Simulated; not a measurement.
A first try at a check of PAW against all-electron LAPW of CdSnAs2, space group P-4m2, using the program, Python API.

`cdsnas2_paw_lapw.py`
```python
"""Checking the PAW result for CdSnAs2 with LAPW."""

import dft as az
import numpy as np


def count_gap(report):
    # lowest empty less highest filled band, counting bands; zero where they overlap
    return max(report.get("gap_by_band_count_ev") or 0.0, 0.0)


def main() -> None:
    system = (
        az.Lattice.of((4.35854, 0.0, 0.0), (0.0, 4.35854, 0.0), (0.0, 0.0, 6.19246))
        .atom("Cd", (0.0, 0.0, 0.0))
        .atom("Sn", (0.5, 0.5, 0.5))
        .atom("As", (0.0, 0.5, 0.24822))
        .atom("As", (0.5, 0.0, 0.75178))
    )

    model = (
        system.calculation()
        .kpoints(6, 6, 4)
        .occupations("Fixed")
        .functional("pbesol")
        .stress()
        .forces()
        .band_table()
    )
    variants = {
        "PAW": model.pseudopotentials("paw"),
        "LAPW": model.pseudopotentials("all_electron", lapw=True),
    }
    # totals differ by the cores that each treatment holds, so compare what does not depend on them
    rows = []
    for label, variant in variants.items():
        data = variant.run(threads=1).report
        levels = np.array(data["eigenvalues_ev"][0]) - data["fermi_energy_ev"]
        print(label, "levels at the first k-point near E_F:", np.round(levels[np.abs(levels) < 5], 3))
        rows.append((label, data["n_electrons"], np.trace(data["stress_gpa"]) / 3, float(np.abs(data["forces_ev_ang"]).max()), count_gap(data)))
    print("     treatment  electrons in bands           P GPa  max force component eV/A  gap by band count eV")
    for row in rows:
        print(f"{str(row[0]):>14s}  {row[1]:18.1f}  {row[2]:14.3f}  {row[3]:24.4f}  {row[4]:20.3f}")


if __name__ == "__main__":
    main()
```

Running `python cdsnas2_paw_lapw.py` prints:
```text
DeckWarning: basis.ecutwfc = 420 eV, auto-derived from the records' recommended cutoffs: set by Cd (normal level)
RunWarning: iter 1: σ=0 fill of 32 bands saw a band overlap (occupied 7.6976 eV > unoccupied 7.3552 eV) — on an unconverged iterate often a transient of an unconverged empty band; one that stands at [...]
RunWarning: a fill by count may have filled part of one level: at k-index 0 the highest filled band, 7.641859 eV, and the lowest empty band, 7.641859 eV, stand 3.553e-15 eV apart, within the solve's [...]
RunWarning: the bands overlap at the fill by count (32 filled at each k-point of a channel): the highest filled level, 7.641859 eV at k-index 0, stands 0.3397 eV over the lowest empty one, 7.302147 [...]
PAW levels at the first k-point near E_F: [-2.619 -2.619 -0.964 -0.185  0.     0.     0.89   2.103  3.346  3.346
  3.929]
LAPW levels at the first k-point near E_F: [-2.618 -2.618 -0.961 -0.185  0.     0.     0.893  2.104  3.347  3.347
  3.929]
     treatment  electrons in bands           P GPa  max force component eV/A  gap by band count eV
           PAW                64.0          -2.470                    0.1398                 0.000
          LAPW                98.0          -2.465                    0.1381                 0.000
```
(Warnings from the package without file and line, shortened, repeats left out.)

The script ran to its end, but the result can't be trusted. Why?

The fault: fixed occupations, though the bands overlap at this level of theory. The change:

```diff
--- before
+++ after
@@ -23,3 +23,3 @@
         .kpoints(6, 6, 4)
-        .occupations("Fixed")
+        .occupations("fermi_dirac", width=0.05)
         .functional("pbesol")
```

The mended script runs so:

Output of `python cdsnas2_paw_lapw.py`:
```text
DeckWarning: basis.ecutwfc = 420 eV, auto-derived from the records' recommended cutoffs: set by Cd (normal level)
PAW levels at the first k-point near E_F: [-2.567 -2.567 -0.912 -0.134  0.046  0.046  0.947  2.153  3.401  3.401
  3.978]
LAPW levels at the first k-point near E_F: [-2.566 -2.566 -0.909 -0.133  0.046  0.046  0.949  2.153  3.401  3.401
  3.978]
     treatment  electrons in bands           P GPa  max force component eV/A  gap by band count eV
           PAW                64.0          -2.434                    0.1485                 0.000
          LAPW                98.0          -2.430                    0.1469                 0.000
```
(Warnings from the package without file and line.)

Reading the output:
- The computed bands are complete only to about 5.2 eV above the Fermi level.
- For a metal this k-point mesh is coarse: on a finer one energies can move by several to tens of meV an atom and pressures by half a GPa or more, differences at one mesh by less.
- A gap by band count of zero or less means overlapping bands, a metal.
- This cell is a computed structure, which may not be the phase found in nature.
- Levels are Kohn-Sham eigenvalues on this mesh, without spin-orbit coupling.
- Pressure is positive in compression; the treatments may keep other shells as core, so totals and counts of electrons can differ.
- Timing: 65 s on 1 thread of Intel(R) Xeon(R) 6975P-C (Granite Rapids), on a shared host, peak memory 0.85 GiB.
